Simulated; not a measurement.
**Al2Si2O7: a ladder of calculations**

Cell of run 1: a computed structure from the Materials Project (it need not be an observed phase), taken as it stands.

Space group C2/c (No. 15); a = 6.8987, b = 7.6520, c = 9.3952 Å, β = 111.47°.

| site | Wyckoff | site symmetry | x | y | z |
| --- | --- | --- | --- | --- | --- |
| Al | 8f | 1 | 0.6757 | 0.0743 | 0.9786 |
| Si | 8f | 1 | 0.2607 | 0.7470 | 0.7046 |
| O9 | 8f | 1 | 0.7866 | 0.9214 | 0.8943 |
| O10 | 8f | 1 | 0.6076 | 0.0899 | 0.6053 |
| O11 | 4e | 2 | 0.5000 | 0.3172 | 0.2500 |
| O13 | 8f | 1 | 0.7185 | 0.2686 | 0.8661 |

One atom of each set is listed; the run and its k-mesh use a cell of 22 atoms with edges of 5.15, 5.15, 9.40 Å.

Relaxed positions (PBE, cell held):

Al (0.6771, 0.0737, 0.9786)
Si (0.2596, 0.7477, 0.7042)
O9 (0.7934, 0.9210, 0.8972)
O10 (0.6077, 0.0876, 0.6069)
O11 (0.5000, 0.3166, 0.2500)
O13 (0.7160, 0.2690, 0.8656)

All runs are DFT with the program (plane waves and PAW, scalar-relativistic unless spin–orbit coupling is named, Γ-centred meshes, Fermi–Dirac smearing where given) in this cell.

Run 1: PBE, gradients read without the response of the cores, atoms as given; 420 eV, 5×5×3 k-points, smearing 0.02 eV.
Run 2: PBE, gradients read without the response of the cores, atoms relaxed; 420 eV, 5×5×3 k-points, smearing 0.02 eV.
Run 3: r2SCAN, gradients read without the response of the cores, at the relaxed atoms; 500 eV, 5×5×3 k-points, smearing 0.02 eV.

```tsv
run	Si V_zz (η)	O9 V_zz (η)	O10 V_zz (η)	O11 V_zz (η)	O13 V_zz (η)
1	-1.81 (0.51)	7.71 (0.30)	-6.60 (0.91)	9.70 (0.24)	6.11 (0.95)
2	-1.91 (0.41)	7.67 (0.34)	-6.50 (0.93)	9.79 (0.27)	6.17 (0.94)
3	?	?	?	?	?
```

V_zz in 10²¹ V/m²; 5 of the 6 sets of like atoms are followed.

Question: Estimate the row of run 3.

Answer: Si: -1.94 (0.39); O9: 7.58 (0.36); O10: -6.42 (0.94); O11: 9.71 (0.28); O13: 6.12 (0.92). It lies nearest to run 2, from whose tensors on these sites it differs by 0.15 at most (largest principal value of the difference, on O9). Taken one at a time, the positions of the atoms (as given or relaxed) move the tensors on these sites by up to 0.29 (largest principal value of the change, on O10), the functional (r2SCAN with its higher cutoff) by 0.15 (O9).

In runs 1, 3 the atoms aren't at the calculated equilibrium (largest force 0.28, 0.33 eV/Å). The cell isn't the equilibrium one in run 1 (calculated pressure 7 GPa), and the entry's cell may itself be off.

Run times: 3 timed runs behind this (inputs of 22 atoms) needed 25 to 74 s of wall time each, on one thread of Intel Xeon Platinum 8488C (Sapphire Rapids). Launch command: `dft run input.yaml --threads 1 --pin off --max-ram 3072MiB --backend cpu --events-out ev --progress --plain --runs-dir out`. The hosts were shared, so the times are rough. The program was a development build.
